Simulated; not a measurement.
Write the native input for the program that does the following.

| Item | Value |
| --- | --- |
| Task | relaxation of cell and atoms |
| Functional | PBE |
| Potentials or basis | built-in PAW |
| Cutoff | 420 eV (not typed: the program's choice for these potentials) |
| k mesh | 10 × 10 × 10 |
| Occupations | fermi-dirac, width 0.05 eV |
| Spin | no spin polarisation |

Sr2CuO3:

```
Sr Cu O
1.0
    -1.74250    1.95600    6.34400
     1.74250   -1.95600    6.34400
     1.74250    1.95600   -6.34400
Sr Cu O
2 1 3
Direct
  0.85240 0.35240 0.50000
  0.14760 0.64760 0.50000
  0.50000 0.00000 0.50000
  0.00000 0.00000 0.00000
  0.65400 0.15400 0.50000
  0.34600 0.84600 0.50000
```

One way to write it, as run:

input.yaml

```yaml
crystal:
  lattice:
    - [-1.7425, 1.956, 6.344]
    - [1.7425, -1.956, 6.344]
    - [1.7425, 1.956, -6.344]
  atoms:
    - { symbol: Sr, position: [0.8524, 0.3524, 0.5] }
    - { symbol: Sr, position: [0.1476, 0.6476, 0.5] }
    - { symbol: Cu, position: [0.5, 0.0, 0.5] }
    - { symbol: O, position: [0.0, 0.0, 0.0] }
    - { symbol: O, position: [0.654, 0.154, 0.5] }
    - { symbol: O, position: [0.346, 0.846, 0.5] }
hamiltonian:
  xc: pbe
  pseudopotentials: { kind: paw }
kpoints:
  mp_grid: { grid: [10, 10, 10] }
scf:
  occupations: { method: fermi_dirac, width: 0.05 }
output:
  forces: true
  stress: true
relax:
  f_tol: 0.01
  max_steps: 40
  cell: { stress_tol: 0.05 }
```

Potentials or basis: built-in PAW.

The run is started by

```console
$ dft run input.yaml --threads 2 --pin off --max-ram 5632MiB --backend cpu --events-out ev --progress --plain --runs-dir out
```

Results of the run:

```json
{
  "Relaxed volume": "14.87 Å³/atom",
  "Relaxed cell": "a = 6.868 Å, b = 6.868 Å, c = 6.868 Å, α = 150.09°, β = 146.37°, γ = 45.62°",
  "Space group after relaxing (to 0.05 Å)": "Immm (No. 71)",
  "Energy gained by relaxing": "5.5 meV/atom",
  "Ionic steps": "8",
  "Pressure after relaxing": "0.0 GPa"
}
```

Caveat: the plane-wave basis is chosen anew once the cell has moved, so the energies of steps on either side of that aren't comparable; the pressure holds a Pulay correction of +0.4 GPa for the finite cutoff; the run has no spin polarisation.

It took 84 s on 2 threads of Intel(R) Xeon(R) Platinum 8488C (Sapphire Rapids), with other jobs on the host, peak memory 0.7 GiB.
